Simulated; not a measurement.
# C: the cost of one run

Method: DFT PBE, scalar-relativistic, plane waves, PAW.

2 further runs of the same task are left out: 2 set aside as unsound or not needed.

## Step 1: The starting structure

Symmetry: Fd-3m, No. 227, cubic system. Conventional cell: a = 3.571 Å, b = 3.571 Å, c = 3.571 Å, α = 90.00°, β = 90.00°, γ = 90.00°. Around C (site symmetry -43m) lie 4 C at 1.55 Å.

As a file:

```
CELL_PARAMETERS angstrom
0.00000 1.78574 1.78574
1.78574 0.00000 1.78574
1.78574 1.78574 0.00000
ATOMIC_POSITIONS crystal
C 0.00000 0.00000 0.00000
C 0.25000 0.25000 0.25000
```

It is the result of an earlier relaxation at this level (volume 5.69 Å³/atom; gap on the mesh: 4.15 eV).

## Step 2: Next: the cluster of 13 host atoms, cut as a sphere about point 0.22 0.01 0.23, shaken

The cluster is cut from the relaxed crystal and set in a periodic box with vacuum round it. Its excess energy counts from the bulk, -250.8079 eV an atom.

The cell holds 13 C: a = 13.000 Å, b = 13.300 Å, c = 12.700 Å, α = 90.00°, β = 90.00°, γ = 90.00°.

## Step 3: The relaxation run

Contents of input.yaml:

```yaml
crystal:
  lattice:
    - [13.0, 0.0, 0.0]
    - [0.0, 13.3, 0.0]
    - [0.0, 0.0, 12.7]
  atoms:
    - { symbol: C, position: [0.4697985077, 0.5335568687, 0.433188498], spin: 0.4 }
    - { symbol: C, position: [0.5354914705, 0.4765025478, 0.3605685287], spin: 0.4 }
    - { symbol: C, position: [0.5364831565, 0.4680428804, 0.6417730163], spin: 0.4 }
    - { symbol: C, position: [0.4633213236, 0.3984340142, 0.5784802685], spin: 0.4 }
    - { symbol: C, position: [0.4678303699, 0.665447929, 0.5727550986], spin: 0.4 }
    - { symbol: C, position: [0.5409061673, 0.3345749919, 0.4939608036], spin: 0.4 }
    - { symbol: C, position: [0.5289855103, 0.6032550267, 0.499554346], spin: 0.4 }
    - { symbol: C, position: [0.3329972753, 0.5364129071, 0.567489207], spin: 0.4 }
    - { symbol: C, position: [0.602067503, 0.5354849124, 0.5740371214], spin: 0.4 }
    - { symbol: C, position: [0.3949131778, 0.4672189715, 0.498275607], spin: 0.4 }
    - { symbol: C, position: [0.6751619999, 0.4645363547, 0.5037665585], spin: 0.4 }
    - { symbol: C, position: [0.5991917448, 0.4040521502, 0.437045715], spin: 0.4 }
    - { symbol: C, position: [0.3973733259, 0.6057817725, 0.6425009699], spin: 0.4 }
basis:
  ecutwfc: 420
kpoints:
  mp_grid: { grid: [1, 1, 1] }
hamiltonian:
  xc: pbe
scf:
  occupations: { method: gaussian, width: 0.05 }
  lower_state_search: "off"
output:
  forces: true
  eigenvalues: true
  populations: true
  write_density: true
  write_potential: true
  elf: true
  volumetric_format: npy
magnetization:
  spin_polarized: true
relax:
  adjacent_minimum: "off"
  f_tol: 0.03
  max_steps: 40
```

Command:

```console
$ dft run input.yaml --threads 4 --pin off --max-ram 12288MiB --backend cpu --events-out ev --progress --plain --runs-dir out
```

Q: Estimate wall time and peak memory on 4 threads of Arm Neoverse V2, shared host.

About 3 min, with a peak of 1.6 GiB.
